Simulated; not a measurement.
Calculated gradients around a point defect for GaN with an N vacancy

Defect: an N vacancy, cell charge +1, 47 atoms; a supercell of GaN (wurtzite type, P6_3mc) built from a COD entry, with the ions relaxed around the defect (PBE).

```
CELL_PARAMETERS angstrom
6.36000 0.00000 0.00000
-4.77000 8.26188 0.00000
0.00000 0.00000 10.33200
ATOMIC_POSITIONS crystal
Ga 0.16649 0.22221 0.00168
Ga 0.16673 0.22227 0.50372
Ga 0.16591 0.55619 0.00108
Ga 0.16677 0.55568 0.50195
Ga 0.16521 0.88750 0.00114
Ga 0.16570 0.88836 0.50198
Ga 0.66792 0.22388 0.00130
Ga 0.66737 0.22303 0.50174
Ga 0.66782 0.55569 0.00106
Ga 0.66621 0.55507 0.50214
Ga 0.66622 0.88776 0.00121
Ga 0.66723 0.88884 0.50215
Ga 0.33282 0.11069 0.25168
Ga 0.33288 0.11101 0.75220
Ga 0.33174 0.44304 0.25148
Ga 0.33299 0.44415 0.75235
Ga 0.33549 0.77910 0.25283
Ga 0.33364 0.77798 0.75126
Ga 0.83558 0.11203 0.25156
Ga 0.83377 0.11120 0.75220
Ga 0.83405 0.44547 0.25322
Ga 0.83350 0.44461 0.75104
Ga 0.83140 0.77660 0.25290
Ga 0.83305 0.77761 0.75127
N 0.16669 0.22218 0.69150
N 0.16680 0.55471 0.19009
N 0.16743 0.55536 0.69044
N 0.16494 0.88933 0.19010
N 0.16695 0.88944 0.69049
N 0.66761 0.22338 0.19013
N 0.66602 0.22143 0.69064
N 0.66332 0.55284 0.18993
N 0.66530 0.55503 0.69052
N 0.67062 0.89113 0.18999
N 0.66746 0.88978 0.69057
N 0.33237 0.11195 0.43873
N 0.33271 0.11153 0.94338
N 0.33162 0.44242 0.43864
N 0.33222 0.44329 0.94321
N 0.33406 0.77826 0.44040
N 0.33376 0.77810 0.94037
N 0.83590 0.11221 0.43873
N 0.83452 0.11163 0.94321
N 0.83364 0.44471 0.44079
N 0.83358 0.44465 0.93980
N 0.83252 0.77712 0.44053
N 0.83280 0.77733 0.94012
```

Sites (sets of like atoms) are named by element and the number of their first atom in this list.

The vacancy sits at fractional position (0.1667, 0.2222, 0.1925).

Computed with an electronic-structure code: DFT, PBE, plane waves and PAW (field gradients read without the response of the frozen cores, which leaves them typically 4 to 6 % off), scalar-relativistic, 420 eV cutoff, Γ-centred 4×3×3 k-points, Fermi–Dirac smearing 0.01 eV, cell charge +1.

V_zz is the principal component of the electric field gradient with the largest magnitude, η = (V_xx − V_yy)/V_zz and C_Q = eQV_zz/h.

Moments used: Q(69Ga) = 171.0 mb; Q(14N) = 20.44 mb.

Task: List the sites by distance from the defect with their parameters.

Result: The run is not spin-polarised.

| site | atoms alike | distance (Å) | to the next image (Å) | V_zz (10²¹ V/m²) | η | C_Q (MHz) |
| --- | --- | --- | --- | --- | --- | --- |
| Ga19 | 1 | 1.92 | 4.90 | 10.81 | 0.15 | 44.7 |
| Ga15 | 1 | 1.92 | 6.64 | 11.39 | 0.02 | 47.1 |
| Ga13 | 1 | 1.94 | 4.90 | 11.13 | 0.13 | 46.0 |
| Ga1 | 1 | 1.97 | 6.66 | 13.14 | 0.01 | 54.3 |
| N38 | 1 | 3.13 | 7.09 | 1.36 | 0.08 | 0.674 |
| N42 | 1 | 3.13 | 5.49 | 1.36 | 0.12 | 0.673 |
| N31 | 1 | 6.05 | 6.05 | 0.38 | 0.51 | 0.187 |
| Ga18 | 1 | 6.66 | 6.66 | 0.82 | 0.08 | 3.37 |

The nearest sites are listed, then the nearest (where missing) and the farthest of each element: 8 of 47 sites, with |V_zz| up to 2.29 on the others.

In the pure host the sites of Ga and N aren't cubic and carry a gradient already, which isn't given here, so their values aren't the defect's effect alone.

The defect repeats with the cell of 47 atoms, so it feels its images. N31 and Ga18 lie about as near to a second image as to the first, so V_zz and η there (zeros too) aren't those beside a lone defect. The shape of the repeated cell lowers the symmetry of the defect's site from 3m to 1, so η and the spread among like neighbours partly reflect the cell. A uniform background compensates the cell's charge. The cell keeps the host's lattice, and with the defect in it the PBE pressure is 7 GPa (in a charged cell this depends on the convention for the mean potential).

The relaxation (7 steps) took 3.7 min of wall time (15 min of CPU time) and 4.6 GiB at its peak, on 4 threads of AMD EPYC 9R45 96-Core Processor (Zen 5) (x86_64; 16 cores open to the job, memory cap 8.0 GiB, no GPU), a shared host with a load of 0.3 a core.
